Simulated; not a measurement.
## How far is this ZrO2 from the hull?

Method: DFT PBE, scalar-relativistic, plane waves, PAW. All cells share a 420 eV cutoff and Γ-centred k meshes spaced at most about 0.3 Å⁻¹ (2π included). No spin polarisation.

Energies over the elements count from the elements' standard structures at the same level (O₂ as a molecule), with no fitted energy shifts.

Temperature and zero-point effects are left out.

The competitors are the elements and 4 reference phases of this chemical system (from databases or known types: Zr3O, Zr4O, ZrO, ZrO2), relaxed at the same level; other known phases may be missing.

The candidate was reached from: 3-, 6-connected net, changed on relaxing.

```
CELL_PARAMETERS angstrom
0.00000 2.55790 2.55790
2.55790 0.00000 2.55790
2.55790 2.55790 0.00000
ATOMIC_POSITIONS crystal
Zr 0.00000 0.00000 0.00000
O 0.25000 0.25000 0.25000
O 0.75000 0.75000 0.75000
```

**Question.** Where does it stand against these competitors?

**Answer.** Not the lowest form: another structure of the same formula lies lower. Its formation energy is -3.349 eV/atom. The lowest competing phase at this composition is this:

```tsv
phase	space group	source	share of atoms	ΔE_f (eV/atom)
ZrO2	P2_1/c (No. 14)	Materials Project	1.0000	-3.421
```

The candidate lies 72 meV/atom above this phase (71 meV/atom from unrounded values). The same end was reached from a cell as deposited in COD. Checks: imaginary modes on a 4×4×4 q mesh (to 220i cm⁻¹). So it is a saddle point, neither stable nor metastable. It has the fluorite type.
